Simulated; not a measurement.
PbS with Li replacing Pb: do the settings matter for the field gradients?

Cell: a supercell of PbS (space group Pnma) built from a computed structure from the Materials Project (it need not be an observed phase), with all atoms left at the host's positions.

```xyz
32
Lattice="12.0278 0.0000 0.0000 0.0000 8.4499 0.0000 0.0000 0.0000 8.5500" Properties=species:S:1:pos:R:3 pbc="T T T"
Li   10.4805    1.0562    0.7050
Pb   10.4805    1.0562    4.9800
Pb   10.4805    5.2812    0.7050
Pb   10.4805    5.2812    4.9800
Pb    4.4665    1.0562    1.4325
Pb    4.4665    1.0562    5.7076
Pb    4.4665    5.2812    1.4325
Pb    4.4665    5.2812    5.7076
Pb    1.5474    3.1687    3.5700
Pb    1.5474    3.1687    7.8451
Pb    1.5474    7.3937    3.5700
Pb    1.5474    7.3937    7.8451
Pb    7.5613    3.1687    2.8425
Pb    7.5613    3.1687    7.1175
Pb    7.5613    7.3937    2.8425
Pb    7.5613    7.3937    7.1175
S     7.7411    1.0562    0.4613
S     7.7411    1.0562    4.7363
S     7.7411    5.2812    0.4613
S     7.7411    5.2812    4.7363
S     1.7271    1.0562    1.6762
S     1.7271    1.0562    5.9512
S     1.7271    5.2812    1.6762
S     1.7271    5.2812    5.9512
S     4.2868    3.1687    3.8137
S     4.2868    3.1687    8.0887
S     4.2868    7.3937    3.8137
S     4.2868    7.3937    8.0887
S    10.3007    3.1687    2.5988
S    10.3007    3.1687    6.8738
S    10.3007    7.3937    2.5988
S    10.3007    7.3937    6.8738
```

Atom numbers follow the list; atoms alike are taken as one site, whose name carries the number of the first.

Reference run. Computed with an electronic-structure code: DFT, PBE, plane waves and PAW, scalar-relativistic, 420 eV cutoff, Γ-centred 2×2×2 k-points, Fermi–Dirac smearing 0.01 eV, cell charge -1.

Task: The input is changed as follows: `kpoints.mp_grid.grid`: [2, 2, 2] → [1, 1, 1]; `total_charge`: -1 → -2. What happens to V_zz (10²¹ V/m²) and η?

Result: 

```json
{"site": "Li", "atom": "1", "V_zz reference": "0.048", "η reference": "0.06", "V_zz changed": "0.035", "η changed": "0.05"}
{"site": "Pb2", "atom": "2", "V_zz reference": "-7.54", "η reference": "0.83", "V_zz changed": "-19.48", "η changed": "0.34"}
{"site": "Pb3", "atom": "3", "V_zz reference": "-8.29", "η reference": "0.49", "V_zz changed": "-20.3", "η changed": "0.38"}
{"site": "Pb8", "atom": "8", "V_zz reference": "-10.74", "η reference": "0.20", "V_zz changed": "-29.0", "η changed": "0.21"}
{"site": "Pb9", "atom": "9", "V_zz reference": "-10.63", "η reference": "0.18", "V_zz changed": "-21.5", "η changed": "0.61"}
{"site": "Pb10", "atom": "10", "V_zz reference": "-11.16", "η reference": "0.16", "V_zz changed": "16.25", "η changed": "0.86"}
{"site": "Pb13", "atom": "13", "V_zz reference": "-14.61", "η reference": "0.17", "V_zz changed": "-22.2", "η changed": "0.36"}
{"site": "Pb14", "atom": "14", "V_zz reference": "-9.47", "η reference": "0.79", "V_zz changed": "-24.3", "η changed": "0.44"}
{"site": "S17", "atom": "17", "V_zz reference": "-5.65", "η reference": "0.20", "V_zz changed": "-1.98", "η changed": "0.37"}
{"site": "S18", "atom": "18", "V_zz reference": "-1.31", "η reference": "0.07", "V_zz changed": "1.36", "η changed": "0.93"}
{"site": "S19", "atom": "19", "V_zz reference": "-1.10", "η reference": "0.09", "V_zz changed": "1.32", "η changed": "0.84"}
{"site": "S20", "atom": "20", "V_zz reference": "-1.32", "η reference": "0.34", "V_zz changed": "1.84", "η changed": "0.61"}
{"site": "S21", "atom": "21", "V_zz reference": "-2.34", "η reference": "0.12", "V_zz changed": "-0.96", "η changed": "0.71"}
{"site": "S22", "atom": "22", "V_zz reference": "-1.55", "η reference": "0.24", "V_zz changed": "-1.32", "η changed": "0.47"}
{"site": "S23", "atom": "23", "V_zz reference": "-1.52", "η reference": "0.21", "V_zz changed": "-0.97", "η changed": "0.44"}
{"site": "S25", "atom": "25", "V_zz reference": "-1.82", "η reference": "0.28", "V_zz changed": "1.65", "η changed": "0.90"}
{"site": "S26", "atom": "26", "V_zz reference": "-1.81", "η reference": "0.26", "V_zz changed": "1.59", "η changed": "0.89"}
{"site": "S29", "atom": "29", "V_zz reference": "-4.84", "η reference": "0.30", "V_zz changed": "-4.48", "η changed": "0.52"}
```

The largest change of V_zz along a kept axis is on Pb8, from -10.74 to -29.0. In per cent, |V_zz| changes by +52 to +170 on Pb, -65 to -7 on S (all sites that start above 2, bar those whose gradient vanishes or changes sign or whose main axis turns by over 40°). Where |V_zz| stays above 0.1 and the axes keep their order, η moves most on Pb2, from 0.83 to 0.34. On S21, S22, S23, S24 (not all in the table) V_xx and V_yy change places (or their axes turn by over 50°), so the two values of η hide a larger change. On Pb10, S25, S26, S20, S18, S19 the largest principal value lies along another axis in the second run, so the two V_zz can't be compared directly. The table leaves out 6 of the 24 sites, with |V_zz| up to 23.85; their tensors move by 11.12 at most along any direction. The statements above cover all sites. The changed cell holds a charge of -2 on a uniform background, so it isn't the same centre. It has an odd number of electrons and no spin polarisation, so the extra carrier is shared by both spins and spread out, where a real one carries spin and can localise. The gap no longer holds the Fermi energy in the changed run, so its gradients also hang on the k-mesh and the smearing. SCF iterations: 9 and 10. In the changed run the k-mesh is coarser than the standard one, so its values aren't converged ones.

On the reference run: The defect repeats with the cell of 32 atoms, so it feels its images: sites between two images don't show the values beside a lone defect, and zeros or small values of η there can come from the images' arrangement. Pb and S carry a gradient in the pure host already, so the values there aren't the defect's effect alone. A uniform background compensates the cell's charge. Spin–orbit coupling is left out, which by the program's warning shifts gradients at and beside heavy atoms such as Pb by some per cent, and by up to a factor of two. The neighbours have not yet relaxed around the defect (largest force 0.64 eV/Å), so a real crystal will differ.

Run times: of two timed runs behind this (inputs of 32 atoms), the shorter took 11 s of wall time and the longer 50 s, on 4 threads of Arm Neoverse V1. Launch command: `dft run input.yaml --threads 4 --pin off --max-ram 8192MiB --backend cpu --events-out ev --progress --plain --runs-dir out`. The machines were shared, and the program was a development build.
